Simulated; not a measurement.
The system is BaAlSiH.

```
CELL_PARAMETERS angstrom
4.33423 0.00000 0.00000
-2.16711 3.75355 0.00000
0.00000 0.00000 5.26255
ATOMIC_POSITIONS crystal
Ba 0.00000 0.00000 0.00044
Si 0.33333 0.66667 0.54231
Al 0.66667 0.33333 0.46525
H 0.66667 0.33333 0.13491
```

The cell comes from a database or a generator and needn't be the stable form of this composition.

- Program: an electronic-structure code
- Task: single point
- Functional: PBE
- Potentials or basis: built-in PAW
- Cutoff: 420 eV (not typed: the program's choice for these potentials)
- k mesh: 7 × 7 × 5
- Occupations: fermi-dirac, width 0.05 eV
- Spin: no spin polarisation

On this cell: pressure -0.4 GPa; largest force 0.061 eV/Å; band gap on the k mesh 0.86 eV, indirect (least direct gap 1.18 eV).

The same run follows on a disturbed copy (atoms moved at random, drawn with an rms of 0.05 Å):

```
Ba Si Al H
1.0
     4.33423    0.00000    0.00000
    -2.16711    3.75355    0.00000
     0.00000    0.00000    5.26255
Ba Si Al H
1 1 1 1
Cartesian
  -0.0009 0.0436 -0.0109
  0.0043 2.5213 2.8352
  2.1545 1.2839 2.4682
  2.1539 1.3123 0.7271
```

**Question.** What changes?

**Answer.** The energy moves by +2.0 meV/atom; pressure -0.4 GPa; largest force 0.225 eV/Å; band gap on the k mesh 0.80 eV, indirect (least direct gap 1.13 eV).

Forces on the atoms (eV/Å):
```
Ba  -0.026 -0.006  0.098
Si  -0.135  0.143  0.110
Al   0.131 -0.073 -0.123
H    0.031 -0.064 -0.084
```

Stress tensor (GPa, compression positive):
```
-0.16 -0.08 -0.06
-0.08 -0.46  0.09
-0.06  0.09 -0.56
```

Caveats: odd divisions of the mesh miss points on the zone boundary, where band edges often lie, so the gap on the mesh can be too wide; spin-orbit coupling is left out, which moves the levels of the heavy elements.

A k mesh can miss the band edges.

Cost: of two timed runs behind this (PBE single point; inputs of 4 atoms), the shorter needed 3 s of wall time and the longer 7.4 s, on 2 threads of Intel Xeon at 2.7 GHz. Launch command: `dft run input.yaml --threads 2 --pin off --max-ram 5120MiB --backend cpu --events-out ev --progress --plain --runs-dir out`. The hosts were shared with other jobs. The program was a development build.
